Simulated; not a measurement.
## MnPt3 on a mismatched substrate

Level of theory: DFT PBEsol, scalar-relativistic, plane waves, PAW. (420 eV cutoff, 14×14×14 k-mesh, Gaussian smearing of 0.10 eV, collinear spin)

The relaxed crystal:

```
Mn Pt
1.0
     3.87307    0.00000    0.00000
     0.00000    3.87307    0.00000
     0.00000    0.00000    3.87307
Mn Pt
1 3
Direct
  0.00000 0.00000 0.00000
  0.00000 0.50000 0.50000
  0.50000 0.00000 0.50000
  0.50000 0.50000 0.00000
```

The a-b plane is strained alike in both directions, as on a substrate, while c and the atoms relax within the symmetry that the strain leaves. Stress is positive in compression; energies are free energies at the smearing used, per atom. In a metal the modulus and the response of c depend on the k mesh and the smearing, and in simple metals such as Al they can be off by tens of per cent.

Spin–orbit coupling is left out, which can shift energies with elements as heavy as these.

| strain (%) | c (Å) | σ in plane (GPa) | ΔE (meV/atom) |
| --- | --- | --- | --- |
| -3.0 | 4.0050 | 11.86 | 30.57 |
| -2.0 | 3.9602 | 7.48 | 13.06 |
| -1.0 | 3.9164 | 3.52 | 3.13 |
| +0.0 | 3.8731 | 0.00 | 0.00 |
| +1.0 | 3.8291 | -3.00 | 2.79 |
| +2.0 | 3.7841 | -5.54 | 10.58 |
| +3.0 | 3.7387 | -7.71 | 22.60 |

Question: Get the biaxial modulus twice, from the stresses and from the energies of the innermost pair.

Answer: From stress: M = −Δσ/Δε = (3.52 − (-3.00)) / 0.020 = 326 GPa. Two in-plane directions each store σε/2, so the energy density is Mε²: M = (mean ΔE)/(V ε²) = 2.96 meV / (14.525 Å³ × 0.010²) × 0.16022 GPa Å³/meV = 326 GPa. The two agree.

Question: How well does Mε², with M from the stresses, predict the outermost points?

Answer: 26.6 meV predicted against 30.6 computed at -3.0 %; 26.6 meV predicted against 22.6 computed at +3.0 %. Compression costs more than stretching, the usual sign of bonds that stiffen as they shorten.

Question: How does c respond, and up to what thickness can a film with 1 % or 2 % misfit stay coherent on a thick substrate?

Answer: c answers with ε_c = −1.13 ε. In an isotropic solid that ratio is 2ν/(1 − ν), so ν = r/(2 + r) = 0.36. A film of thickness h stores Mε²h per area, 32.6 mJ/m² per nm at 1 %. The Matthews–Blakeslee balance for pure edge misfit dislocations, h = b/(8πf(1 + ν)) × (ln(h/b) + 1), with b taken as the in-plane vector a = 3.87 Å, solved by iteration, gives 3.7 nm at f = 1 % and 1.2 nm at 2 %. This is an isotropic estimate in which the moduli cancel; the real Burgers vector, glide system, anisotropy and slow kinetics can shift it by a factor of a few, mostly upward.

Cost: 7 runs of about 17 core-minutes in all, on AMD EPYC 9R45 (Zen 5) (shared hosts).